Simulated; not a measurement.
Crystal: YSi.

```
CELL_PARAMETERS angstrom
2.14330 -5.28377 0.00000
2.14330 5.28377 0.00000
0.00000 0.00000 3.83365
ATOMIC_POSITIONS crystal
Y 0.85937 0.14063 0.25000
Y 0.14063 0.85937 0.75000
Si 0.57552 0.42448 0.25000
Si 0.42448 0.57552 0.75000
```

The cell is a database's computed one.

- Program: an electronic-structure code
- Task: relaxation of cell and atoms
- Functional: LDA
- Potentials or basis: built-in PAW
- Cutoff: 420 eV (not typed: the program's choice for these potentials)
- k mesh: 7 × 7 × 7
- Occupations: fermi-dirac, width 0.05 eV
- Spin: no spin polarisation

At the start: volume 21.71 Å³/atom.

Q: Where does the relaxation end?

A: It ends after 6 steps and the volume is 20.59 Å³/atom (-5.2 %); space group Cmcm (No. 63, to 0.05 Å).

Step by step:
| step | energy change (eV) | largest force (eV/Å) | volume (Å³) |
| --- | --- | --- | --- |
| 1 | 0.0000 | 0.0985 | 86.83 |
| 2 | -0.0712 | 0.0400 | 82.83 |
| 3 | -0.0722 | 0.0127 | 82.33 |
| 4 | -0.0723 | 0.0097 | 82.35 |
| 5 | -0.0723 | 0.0020 | 82.36 |
| 6 | -0.0719 | 0.0020 | 82.36 |

Final structure:
```
Y Si
1.0
     2.09924   -5.18613    0.00000
     2.09924    5.18613    0.00000
     0.00000    0.00000    3.78244
Y Si
2 2
Direct
  0.85974 0.14026 0.25000
  0.14026 0.85974 0.75000
  0.57618 0.42382 0.25000
  0.42382 0.57618 0.75000
```

Caveat: the plane-wave basis is chosen anew once the cell has moved, so the energies of steps on either side of that aren't comparable; the PAW data sets come from PBE, with cores solved anew for the run's functional, which leaves a small shift of forces and pressure.

The LDA cell relaxation behind this (4 atoms in its input) needed 40 s of wall time on 2 threads of Intel Xeon at 2.5 GHz (Skylake/Cascade Lake), with a peak memory of 0.44 GiB. Command: `dft run input.yaml --threads 2 --pin off --max-ram 5120MiB --backend cpu --events-out ev --progress --plain --runs-dir out`. The host was shared with other jobs. The program was a development build.
